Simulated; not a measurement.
# InP (P6_3mc): a series of runs

Runs on InP. Level: PBEsol. Tasks: relaxation of cell and atoms.

Everything below comes from runs of the program. Logs are shortened: lines on timing, memory, paths and dates and some standing lists are left out, and cuts for length are marked.

## (1) The crystal as given

The structure is hexagonal, space group P6_3mc (No. 186). Conventional cell: a = 4.168 Å, b = 4.168 Å, c = 6.840 Å, α = 90.00°, β = 90.00°, γ = 120.00°. Around In (site symmetry 3m) lie 4 P at 2.55 to 2.56 Å. P (site symmetry 3m) is surrounded by 4 In at 2.55 to 2.56 Å.

Measurements of this composition are mostly on another form, of space group No. 216.

## (2) Relaxation of cell and atoms, PBEsol

input.yaml reads:

```yaml
crystal:
  lattice:
    - [4.1681106533, 0.0, 0.0]
    - [-2.0840553266, 3.6096897115, 0.0]
    - [0.0, 0.0, 6.83999007]
  atoms:
    - { symbol: In, position: [0.3333333333, 0.6666666667, 0.00019625] }
    - { symbol: In, position: [0.6666666667, 0.3333333333, 0.50019625] }
    - { symbol: P, position: [0.3333333333, 0.6666666667, 0.37480475] }
    - { symbol: P, position: [0.6666666667, 0.3333333333, 0.87480475] }
kpoints:
  mp_grid: { grid: [7, 7, 4] }
scf:
  occupations: { method: fermi_dirac, width: 0.05 }
hamiltonian:
  xc: pbesol
  pseudopotentials: { kind: all_electron, lapw: { basis_error: 0.002 } }
output:
  forces: true
  stress: true
relax:
  f_tol: 0.01
  max_steps: 60
  cell: {}
```

Potentials or basis: all-electron LAPW, scalar-relativistic.

The run is started by

```console
$ dft run input.yaml --threads 2 --pin off --max-ram 8192MiB --backend cpu --events-out ev --progress --plain --runs-dir out
```

The program printed:

```text
Warning: RAYON_NUM_THREADS=2 ignored (pool sized by the plan → 2); use --threads N
The last accepted step is kept in <dir> (removed where the run ends without a failure and the disk answers)
LAPW: plane waves up to 7.916 Å⁻¹, error target 2.0e-3 eV per atom; small_component_spin mean_spin; P in spheres of 1.076 Å, 13 of its electrons in bands, Dirac shells []; In in spheres of 1.402 Å, 21 of its electrons in bands, Dirac shells [] (how accurate: hamiltonian.pseudopotentials.lapw.basis_error, Limitations)
Engine: dft, x86_64-unknown-linux-gnu
Pseudopotentials: kind: all_electron
Pseudopotential: In, LAPW, valence charge 21, lapw/all_electron/scalar/gaussian/In, Koelling and Harmon's equation, gaussian nucleus
Pseudopotential: P, LAPW, valence charge 13, lapw/all_electron/scalar/gaussian/P, Koelling and Harmon's equation, gaussian nucleus
Functional definition: PBEsol
  exchange = pbesol_x
  correlation = pbesol_c
Crystal: 4 atoms, lattice volume = 102.912 Å³
Basis set: ecut = 238.74669701625655 eV, 869 PW (Γ), exchange–correlation at level 2
Bands: 41, of which v1, the nominal top of the filled ones, is band 34 counted from 1 (33 counted from 0)
Symmetry: 12 space group operations
Space group: P63mc (ITA 186), of the structure as read, at distance tolerance 4.7e-5 Å
k-points: 24 of 196 (time reversal used)
Non-local potential: In, projectors of the file, none
Non-local potential: P, projectors of the file, none
Initial density: superposition of atomic densities (chi_scale 0.1, normalization cell, long waves kept (reshape's long-wave potential 0.00 eV rms))
Initial wavefunctions: plane waves of lowest kinetic energy (no species holds an atomic orbital)
Functional: x = pbesol(κ = 0.804, μ = 0.12345679012345678), c = pbesol(β = 0.046)
iter 1 solved again at ethr=3.33e-3 eV; its pass at ethr=1.00e-1 eV (dr2=2.26e0 eV) is discarded
SCF iter   1: F=—  HF=-338535.423789 eV  |F-HF|=—  |Δ(HF+E_count)|=         —  Δρ=3.47e-2  dr2=2.27e0  ethr=3.33e-3  ⟨swp⟩=2.0  Hψ=6539  notcnv=0
preconditioner: auto → Resta (q_TF=auto, 2.546 Å⁻¹)  ε∞=3.5  [insulator: Δε(μ)=0.979 eV  Ē_g=13.777 eV  σ=0.050 eV  W_gap=1.00  n_scr=34 (ndim 8)  ℏωp=22.0 eV  f_vac=0.056  D(μ)=0.00/eV (n_scr^D=0)  ε∞_Penn≈3.5]
SCF iter   2: F=—  HF=-338534.719898 eV  |F-HF|=—  |Δ(HF+E_count)|=   7.04e-1  Δρ=1.60e-2  dr2=3.94e-1  ethr=3.33e-3  ⟨swp⟩=2.2  Hψ=2900  notcnv=0
SCF iter   3: F=—  HF=-338534.630494 eV  |F-HF|=—  |Δ(HF+E_count)|=   8.94e-2  Δρ=6.74e-3  dr2=6.75e-2  ethr=5.79e-4  ⟨swp⟩=2.1  Hψ=2891  notcnv=0
iter 4 solved again at ethr=9.29e-6 eV; its pass at ethr=9.93e-5 eV (dr2=6.32e-3 eV) is discarded
SCF iter   4: F=—  HF=-338534.623140 eV  |F-HF|=—  |Δ(HF+E_count)|=         —  Δρ=1.95e-3  dr2=6.28e-3  ethr=9.29e-6  ⟨swp⟩=2.0  Hψ=4907  notcnv=0
the basis was enlarged: its passes take 185.1 KiB over the memory plan, 2 of 2 planned eigensolver slots
SCF iter   5: F=—  HF=-338534.621756 eV  |F-HF|=—  |Δ(HF+E_count)|=   1.38e-3  Δρ=6.47e-4  dr2=6.83e-4  ethr=9.24e-6  ⟨swp⟩=2.0  Hψ=2721  notcnv=0
SCF iter   6: F=—  HF=-338534.622469 eV  |F-HF|=—  |Δ(HF+E_count)|=   7.13e-4  Δρ=1.90e-4  dr2=6.26e-5  ethr=1.00e-6  ⟨swp⟩=3.0  Hψ=2860  notcnv=0
SCF iter   7: F=—  HF=-338534.622562 eV  |F-HF|=—  |Δ(HF+E_count)|=   9.32e-5  Δρ=4.11e-5  dr2=2.64e-6  ethr=9.21e-8  ⟨swp⟩=3.0  Hψ=2914  notcnv=0
SCF iter   8: F=—  HF=-338534.622567 eV  |F-HF|=—  |Δ(HF+E_count)|=   5.18e-6  Δρ=9.44e-6  dr2=1.30e-7  ethr=3.88e-9  ⟨swp⟩=3.0  Hψ=2903  notcnv=0
SCF iter   9: F=-338534.622567 eV  HF=-338534.622567 eV  |F-HF|=1.69e-8  |Δ(HF+E_count)|=   1.60e-7  Δρ=2.88e-6  dr2=1.07e-8  ethr=1.91e-10  ⟨swp⟩=3.0  Hψ=2909  notcnv=0
SCF 1 converged in 9 iterations: F = -338534.622567 eV  dr2 = 1.07e-8
relax step   1: F+E_penalty+E_count = -338534.62256708 eV  Δ(F+E_penalty+E_count) = +0.000e0 eV  max|allowed force component| = 2.775e-3 eV/Å  Δτ_max = 0.0000 Å  P = -0.887 GPa  Ω = 102.912 Å³  (9 SCF iters, accepted)
Crystal: 4 atoms, lattice volume = 101.177 Å³
Basis set: ecut = 241.46770245036058 eV, 869 PW (Γ), exchange–correlation at level 2
Initial density: handed on by an earlier stage of this run
Initial wavefunctions: those handed on with the density
iter 1 solved again at ethr=1.37e-7 eV; its pass at ethr=1.00e-1 eV (dr2=9.34e-5 eV) is discarded
SCF iter   1: F=—  HF=-338534.626297 eV  |F-HF|=—  |Δ(HF+E_count)|=         —  Δρ=2.16e-4  dr2=1.03e-4  ethr=1.37e-7  ⟨swp⟩=4.1  Hψ=5435  notcnv=0
preconditioner: auto → Resta (q_TF=auto, 2.553 Å⁻¹)  ε∞=3.4  [insulator: Δε(μ)=0.655 eV  Ē_g=14.289 eV  σ=0.050 eV  W_gap=1.00  n_scr=34 (ndim 8)  ℏωp=22.1 eV  f_vac=0.123  D(μ)=0.00/eV (n_scr^D=0)  ε∞_Penn≈3.4]
SCF iter   2: F=—  HF=-338534.626272 eV  |F-HF|=—  |Δ(HF+E_count)|=   2.50e-5  Δρ=1.06e-4  dr2=2.67e-5  ethr=1.37e-7  ⟨swp⟩=2.0  Hψ=2704  notcnv=0
SCF iter   3: F=—  HF=-338534.626273 eV  |F-HF|=—  |Δ(HF+E_count)|=   1.62e-6  Δρ=5.32e-5  dr2=6.65e-6  ethr=3.92e-8  ⟨swp⟩=2.0  Hψ=2703  notcnv=0
SCF iter   4: F=—  HF=-338534.626277 eV  |F-HF|=—  |Δ(HF+E_count)|=   3.20e-6  Δρ=1.91e-5  dr2=8.68e-7  ethr=9.78e-9  ⟨swp⟩=3.0  Hψ=2800  notcnv=0
iter 5 solved again at ethr=6.95e-11 eV; its pass at ethr=1.28e-9 eV (dr2=4.73e-8 eV) is discarded
SCF iter   5: F=—  HF=-338534.626277 eV  |F-HF|=—  |Δ(HF+E_count)|=   1.00e-7  Δρ=5.79e-6  dr2=4.73e-8  ethr=6.95e-11  ⟨swp⟩=2.0  Hψ=4860  notcnv=0
SCF iter   6: F=-338534.626277 eV  HF=-338534.626277 eV  |F-HF|=7.63e-9  |Δ(HF+E_count)|=   1.10e-7  Δρ=1.46e-6  dr2=3.14e-9  ethr=6.95e-11  ⟨swp⟩=3.0  Hψ=2896  notcnv=0
SCF 2 converged in 6 iterations: F = -338534.626277 eV  dr2 = 3.14e-9
relax step   2: F+E_penalty+E_count = -338534.62627676 eV  Δ(F+E_penalty+E_count) = -3.710e-3 eV  max|allowed force component| = 1.619e-3 eV/Å  Δτ_max = 0.0003 Å  P = +0.219 GPa  Ω = 101.177 Å³  (6 SCF iters, accepted)
Crystal: 4 atoms, lattice volume = 101.515 Å³
Basis set: ecut = 240.93167162849826 eV, 869 PW (Γ), exchange–correlation at level 2
iter 1 solved again at ethr=8.95e-9 eV; its pass at ethr=1.00e-1 eV (dr2=6.09e-6 eV) is discarded
SCF iter   1: F=—  HF=-338534.626506 eV  |F-HF|=—  |Δ(HF+E_count)|=         —  Δρ=4.76e-5  dr2=4.70e-6  ethr=8.95e-9  ⟨swp⟩=5.0  Hψ=5798  notcnv=0
preconditioner: auto → Resta (q_TF=auto, 2.552 Å⁻¹)  ε∞=3.4  [insulator: Δε(μ)=0.634 eV  Ē_g=14.276 eV  σ=0.050 eV  W_gap=1.00  n_scr=34 (ndim 8)  ℏωp=22.1 eV  f_vac=0.128  D(μ)=0.00/eV (n_scr^D=0)  ε∞_Penn≈3.4]
SCF iter   2: F=—  HF=-338534.626505 eV  |F-HF|=—  |Δ(HF+E_count)|=   1.08e-6  Δρ=2.38e-5  dr2=1.23e-6  ethr=6.92e-9  ⟨swp⟩=2.0  Hψ=2713  notcnv=0
SCF iter   3: F=—  HF=-338534.626505 eV  |F-HF|=—  |Δ(HF+E_count)|=   4.54e-9  Δρ=1.10e-5  dr2=2.73e-7  ethr=1.82e-9  ⟨swp⟩=2.0  Hψ=2713  notcnv=0
SCF iter   4: F=-338534.626505 eV  HF=-338534.626505 eV  |F-HF|=2.68e-8  |Δ(HF+E_count)|=   9.38e-8  Δρ=3.74e-6  dr2=3.30e-8  ethr=4.02e-10  ⟨swp⟩=3.0  Hψ=2795  notcnv=0
SCF 3 converged in 4 iterations: F = -338534.626505 eV  dr2 = 3.30e-8
relax step   3: F+E_penalty+E_count = -338534.62650463 eV  Δ(F+E_penalty+E_count) = -2.279e-4 eV  max|allowed force component| = 3.248e-4 eV/Å  Δτ_max = 0.0004 Å  P = -0.005 GPa  Ω = 101.515 Å³  (4 SCF iters, accepted)
iter 1 solved again at ethr=4.59e-11 eV; its pass at ethr=1.00e-1 eV (dr2=3.12e-8 eV) is discarded
SCF iter   1: F=—  HF=-338534.626506 eV  |F-HF|=—  |Δ(HF+E_count)|=         —  Δρ=3.70e-6  dr2=3.11e-8  ethr=4.59e-11  ⟨swp⟩=4.0  Hψ=4762  notcnv=0
SCF iter   2: F=-338534.626506 eV  HF=-338534.626506 eV  |F-HF|=1.11e-8  |Δ(HF+E_count)|=   3.74e-8  Δρ=2.40e-6  dr2=1.28e-8  ethr=4.58e-11  ⟨swp⟩=2.0  Hψ=2713  notcnv=0
SCF 4 converged in 2 iterations: F = -338534.626506 eV  dr2 = 1.28e-8
relax step   4: F+E_penalty+E_count = -338534.62650616 eV  Δ(F+E_penalty+E_count) = -1.535e-6 eV  max|allowed force component| = 3.254e-4 eV/Å  Δτ_max = 0.0000 Å  P = -0.005 GPa  Ω = 101.515 Å³  stress off target by 1.01e-2 GPa  SCF on the basis re-selected at this cell (its energy is not comparable with the rows above)  (2 SCF iters)
basis re-selected at this cell: Δ(F+E_penalty+E_count) = -1.535e-6 eV, ΔP = +0.000 GPa vs the last step (what re-selecting the basis moved, after the strain that the cell walked since its last selection, with what the two solves' SCF thresholds leave and, on support functions, any second-order correction that the steps lacked; it is no measure of the basis error at this ecutwfc). This SCF's stress stands 1.01e-2 GPa from its target on what of the cell is left free (relax.cell.stress_tol is 5.00e-2 GPa) and its largest allowed force component is 3.25e-4 eV/Å (relax.f_tol is 1.00e-2 eV/Å): within both
SCF converged after 2 iterations
Free energy (F): -338534.626506 eV
Harris-Foulkes:  -338534.626506 eV  (|F-HF|=1.11e-8)
Internal energy: -338534.626485 eV  (E = F + TS)
E sigma→0 (E₀):  -338534.626496 eV
Entropy (-TS):   -0.000021 eV (-0.005 meV/atom)
Fermi energy:    9.259026 eV
--- Per-component energies (eV) ---
  E_band       = -3176.054486
  E_kinetic    = 354444.541195
  E_xc         = -9790.340568
  E_electrostatic = -683188.827113  (all electrons and nuclei)
  E_smearing   = -0.000021  (= −TS)
  E_closure    = 0.000000  (closes the sum)
  E_atoms      = -338516.398847  (free atoms, spherical and without spin; not in F)
  Σ components = -338534.626506   (vs F -338534.626506, Δ=0.00e0)
  Basis errors (estimates in eV, not in F): energy 8.8e-4 per atom: plane waves 8.1e-4 (4.8e-4 summed), levels above the bands 2.9e-43, relativity 3.3e-8, radial functions 6.4e-5, core shells 1.5e-7; eigenvalues (radial functions only) 9.0e-7; not estimated: angular momenta, meshes, grids; target (lapw.basis_error) 2.0e-3; muffin-tin radii P 1.071 Å, In 1.396 Å
--- Forces (eV/Å), atoms counted from 1 ---
  atom   1  In     0.00000000     0.00000000    -0.00032764
  atom   2  In     0.00000000    -0.00000000    -0.00032764
  atom   3  P      0.00000000     0.00000000     0.00032316
  atom   4  P     -0.00000000    -0.00000000     0.00032316
  max |Σ_I F_I| component: 8.96e-6 eV/Å
--- Stress (GPa, compression-positive) ---
       -0.002761      -0.000000       0.000000
       -0.000000      -0.002761       0.000000
        0.000000       0.000000      -0.010122
  P = ⅓ Tr σ = -0.0052 GPa (-0.052 kbar)
--- Relaxed structure (3 steps of the walk, 3 accepted, 1 SCFs on fresh bases) ---
  F+E_penalty+E_count = -338534.62650616 eV   max|allowed force component| = 3.254e-4 eV/Å   (the final SCF, on the basis selected at the relaxed cell)
  cell:  # Å, volume = 101.5149 Å³
    - [4.14919685183101, -2.873654700431124e-11, 0.0]
    - [-2.0745984258906187, 3.5933098790024407, 0.0]
    - [0.0, 0.0, 6.808808016414419]
  atoms:
    - { symbol: In, position: [0.33333333333333337, 0.6666666666666666, 0.0002012492060473643] }
    - { symbol: In, position: [0.6666666666666666, 0.33333333333333337, 0.5002012492060474] }
    - { symbol: P, position: [0.33333333333333337, 0.6666666666666666, 0.37479975079395267] }
    - { symbol: P, position: [0.6666666666666666, 0.33333333333333337, 0.8747997507939524] }
```

Wall time 71 s (2 threads of Intel Xeon at 2.50GHz (Skylake/Cascade Lake), shared host); peak memory 0.42 GiB.

What came out:

* Free energy: -338534.6265 eV
* Relaxed volume: 25.38 Å³/atom
* Relaxed cell: a = 4.149 Å, b = 4.149 Å, c = 6.809 Å, α = 90.00°, β = 90.00°, γ = 120.00°
* Space group after relaxing (to 0.05 Å): P6_3mc (No. 186)
* Energy gained by relaxing: 1.0 meV/atom
* Ionic steps: 4
* Pressure after relaxing: 0.0 GPa
* Band gap on the k mesh: 0.63 eV

The path:
```csv
step,energy change (eV),largest force (eV/Å),volume (Å³)
1,0.0000,0.0028,102.91
2,-0.0037,0.0016,101.18
3,-0.0039,0.0003,101.51
4,-0.0039,0.0003,101.51
```

Final structure:
```
In P
1.0
     4.14920    0.00000    0.00000
    -2.07460    3.59331    0.00000
     0.00000    0.00000    6.80881
In P
2 2
Direct
  0.33333 0.66667 0.00020
  0.66667 0.33333 0.50020
  0.33333 0.66667 0.37480
  0.66667 0.33333 0.87480
```

Caveat: spin-orbit coupling is left out, which moves the levels of the heavy elements; an odd mesh through Γ misses points on the zone boundary, where band edges often lie.

(Continued in part 2 of 2.)
